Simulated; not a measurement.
# Al (Fm-3m): PBEsol against r²SCAN

```xyz
1
Lattice="0.0000 2.0074 2.0074 2.0074 0.0000 2.0074 2.0074 2.0074 0.0000" Properties=species:S:1:pos:R:3 pbc="T T T"
Al    0.0000    0.0000    0.0000
```

This cell (16.18 Å³ an atom) was relaxed by PAW under PBEsol, and each functional gets its own cell relaxed so. Quantity: harmonic phonons by finite displacements (negative means unstable), on a 4×4×4 q mesh.

Runs: (1) PBEsol, all-electron LAPW, scalar-relativistic; k mesh 20×20×20, Fermi-Dirac smearing of 0.050 eV, basis error target 0.5 meV/atom. (2) r²SCAN, all-electron LAPW, scalar-relativistic; k mesh 24×24×24, Fermi-Dirac smearing of 0.080 eV, basis error target 0.5 meV/atom.

Under PBEsol: highest mode = 330 cm⁻¹, lowest at L = 142 cm⁻¹, lowest at X = 199 cm⁻¹, lowest at W = 222 cm⁻¹, Grüneisen γ (heat-capacity mean at 300 K) = 2.04.

Problem. Which way does r²SCAN move the volume, and by how much?

Solution. a = 3.992 Å, 15.91 Å³ an atom: 1.7 % smaller.

Problem. What does r²SCAN give for these quantities?

Solution. 

```
                                 quantity    PBEsol    r²SCAN  change
                             highest mode  330 cm⁻¹  348 cm⁻¹    +6 %
                              lowest at L  142 cm⁻¹  161 cm⁻¹   +13 %
                              lowest at X  199 cm⁻¹  222 cm⁻¹   +12 %
                              lowest at W  222 cm⁻¹  241 cm⁻¹    +9 %
Grüneisen γ (heat-capacity mean at 300 K)      2.04      1.95    -4 %
```

Known limits: responses of metals move with mesh and smearing.

Wall times, where recorded: PBEsol phonon run, 14 min on 2 threads of Intel Xeon Platinum 8488C (Sapphire Rapids); r2SCAN phonon run, 21 min on 2 threads of Intel Xeon 6975P-C (Granite Rapids). Launch command: `dft run input.yaml --threads 2 --pin off --max-ram 10240MiB --backend cpu --events-out ev --progress --plain --runs-dir out`. Each time covers all that its run computed. The hosts were shared, and the program was a development build.
